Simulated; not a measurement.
A crystal relaxed with r2SCAN+rVV10 has space group P6_3mc (No. 186) and a = 4.561 Å, c = 14.130 Å.

```
atom  site       x       y       z
  Xx    2b  0.3333  0.6667  0.0000
   I    2b  0.3333  0.6667  0.3669
   I    2a  0.0000  0.0000  0.6331
```

r2SCAN gives a direct gap of 2.64 eV at Γ. HSE06 gives a direct gap of 2.94 eV at Γ. Meshes: r2SCAN 6×6×2, HSE06 6×6×2. r2SCAN's ε∞ is 6.1 along x and y, 4.6 along z.

Question: Which element is Xx?
A. Pb
B. Ge
C. Sn
D. Si

Answer: A. Xx is Pb: PbI2 (started from an entry of an open crystallographic database). Pb has 6 I at 3.24 Å; I has 3 Pb at 3.24 Å.

The values are computed, spin-unpolarised, and not measurements.

Spin-orbit coupling is left out; in compounds of Pb, Bi, Tl or Hg it can lower a gap by up to about 1 eV, split its edges or invert the bands.

Time and hardware: 8 timed runs behind this took 7.5 s to 5.4 min of wall time each (median 63 s), on 2 threads of AMD EPYC 7R13 (Zen 3), plus one NVIDIA H100 GPU for 2 of the runs. Shared hosts; development build.
